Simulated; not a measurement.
Runs of the program on AlIr. Symmetry: Pm-3m, No. 221, cubic system. Conventional cell: a = 2.995 Å, b = 2.995 Å, c = 2.995 Å, α = 90.00°, β = 90.00°, γ = 90.00°. Around Ir (site symmetry m-3m) lie 8 Al at 2.59 Å. Around Al (site symmetry m-3m) lie 8 Ir at 2.59 Å. The cell comes from a database or a generator and needn't be the stable form of this composition.

```csv
task,level,potentials or basis,spin,cell,k mesh,cutoff (eV),points for each segment of the path,q mesh,gap on the mesh (eV),pressure (GPa),V0 of scaled cells (Å³/atom),relaxed volume (Å³/atom),B0 (GPa)
band structure,PBEsol,built-in PAW,off,as given,9 × 9 × 9,420,14,-,none,-1.5,-,-,-
relaxation of cell and atoms,r2SCAN+rVV10,built-in PAW,off,relaxed,9 × 9 × 9,500,-,-,none,0.0,-,13.31,-
band structure,LDA,built-in PAW,off,as given,9 × 9 × 9,420,14,-,none,-6.4,-,-,-
equation of state,PBEsol,built-in PAW,"SOC, no magnetisation",as given,9 × 9 × 9,420,-,-,-,-,(a),-,(c)
relaxation of cell and atoms,PBE+D3(BJ),built-in PAW,off,relaxed,9 × 9 × 9,420,-,-,none,0.0,-,13.30,-
band structure,PBE,JTH PAW,off,as given,9 × 9 × 9,720,14,-,none,(b),-,-,-
relaxation of cell and atoms,BLYP+D3(BJ),built-in PAW,off,relaxed,9 × 9 × 9,420,-,-,none,0.0,-,13.21,-
equation of state,RPBE,built-in PAW,off,as given,9 × 9 × 9,420,-,-,-,-,13.92,-,219
single point,PBE,built-in PAW,off,as given,9 × 9 × 9,600,-,-,none,4.9,-,-,-
single point,PBE,built-in PAW,off,as given,6 × 6 × 6,420,-,-,none,5.9,-,-,-
equation of state,PBE,PseudoDojo standard,off,as given,9 × 9 × 9,925,-,-,-,-,13.69,-,229
phonons,LDA,built-in PAW,off,as given,8 × 8 × 8,420,8,2 × 2 × 2,none,-,-,-,-
```

Alike in all rows: smearing fermi-dirac 0.05 eV.

Task: Estimate the missing entries.

Result: (a) 13.35; (b) 4.8; (c) 244.

Caveats: the PAW data sets come from PBE, with cores solved anew for the run's functional, which leaves a small shift of forces and pressure (some runs); spin-orbit coupling is left out, which moves the levels of the heavy elements (some runs); the plane-wave basis is chosen anew once the cell has moved, so the energies of steps on either side of that aren't comparable (some runs); pairwise dispersion overbinds metals, which lowers pressure and volume (some runs); the potentials were made for another functional, which shifts forces and pressure (some runs).

A k mesh can miss the band edges, and rows without SOC leave out spin-orbit coupling on Ir.

A gap of «none» marks a metal or a gap under the smearing width.

The runs don't all hold the same shells in valence.

Cost: 12 timed runs behind this took 0.56 to 19 s of wall time each (median 3.1 s), on 2 threads of Intel Xeon at 2.7 GHz. For example: PBE single point (2 runs), 0.56 to 0.84 s each; LDA band structure, 1.9 s; PBE+D3(BJ) cell relaxation, 2.8 s; BLYP+D3(BJ) cell relaxation, 3.4 s; PBE equation of state, 11 s; PBEsol equation of state with spin-orbit coupling, 19 s. The times give a sense of scale, and aren't a controlled comparison. The hosts were shared, so the times are rough. The program was a development build.
